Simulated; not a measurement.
**CaNi3 under changes of volume**

One of the cells (14.297 Å³/atom); the others are scaled copies at fixed shape and fractional positions:

```
CELL_PARAMETERS angstrom
2.48857 1.43678 7.99706
-2.48857 1.43678 7.99706
0.00000 -2.87355 7.99706
ATOMIC_POSITIONS crystal
Ni 0.50000 0.50000 0.50000
Ni 0.33253 0.33253 0.33253
Ni 0.66747 0.66747 0.66747
Ni 0.58020 0.08266 0.58020
Ni 0.58020 0.58020 0.08266
Ni 0.08266 0.58020 0.58020
Ni 0.41980 0.91734 0.41980
Ni 0.41980 0.41980 0.91734
Ni 0.91734 0.41980 0.41980
Ca 0.00000 0.00000 0.00000
Ca 0.14031 0.14031 0.14031
Ca 0.85969 0.85969 0.85969
```

The cell is a database's computed one.

| Property | Result |
| --- | --- |
| Program | unnamed code |
| Functional | PBE |
| Potentials or basis | all-electron LAPW, scalar-relativistic |
| Cutoff | 336 eV (chosen from the basis error) |
| Basis error allowed | 0.001 eV/atom |
| k mesh | 6 × 6 × 6 |
| Occupations | fermi-dirac, width 0.05 eV |
| Spin | collinear spin, ferromagnetic start |
| Starting moments | [1.0, 1.0, 1.0, 1.0, 1.0, 1.0, 1.0, 1.0, 1.0, 0.0, 0.0, 0.0] μB |

| volume (Å³/atom) | energy over the lowest point (meV/atom) | pressure (GPa) | moment (μB per cell) | largest force (eV/Å) |
| --- | --- | --- | --- | --- |
| 13.439 | 38.46 | 11.2 | 2.12 | 0.160 |
| 13.725 | ? | ? | ? | ? |
| 14.011 | 9.51 | 5.2 | 2.29 | 0.056 |
| 14.297 | 2.59 | 2.7 | 2.37 | 0.031 |
| 14.583 | 0.00 | 0.4 | 2.44 | 0.040 |
| 14.869 | 1.31 | -1.7 | 2.51 | 0.066 |
| 15.155 | 6.10 | -3.5 | 2.59 | 0.100 |

**Question.** What does the run at 13.725 Å³/atom give?

**Answer.** Energy over the lowest point 21.29 meV/atom; pressure 8.1 GPa; moment 2.21 μB per cell; largest force 0.106 eV/Å.

Worked out: A Birch-Murnaghan fit of order 3 (a polynomial in V^(-2/3)) to the other rows has its minimum at 14.63 Å³/atom with B0 = V·E''(V) = 110 GPa and B' = 4.6 at fixed shape and positions, which overstates the stiffness. It gives 21.28 meV/atom at 13.725 Å³/atom, against the run's 21.29, and -dE/dV = 8.1 GPa, against 8.1. A straight line through the other rows of the moment, of slope 0.271 μB per Å³/atom, gives 2.21 μB, against the run's 2.21.

Energies are extrapolated to zero smearing.

Timing: 7 timed runs behind this (PBE single point; inputs of 12 atoms) needed 2.2 to 2.5 min of wall time each (median 2.3 min), on 8 threads of Intel Xeon Platinum 8259CL (Skylake/Cascade Lake). Launch command: `dft run input.yaml --threads 8 --pin off --max-ram 24576MiB --backend cpu --events-out ev --progress --plain --runs-dir out`. The hosts were shared, so the times are rough. The program was a development build.
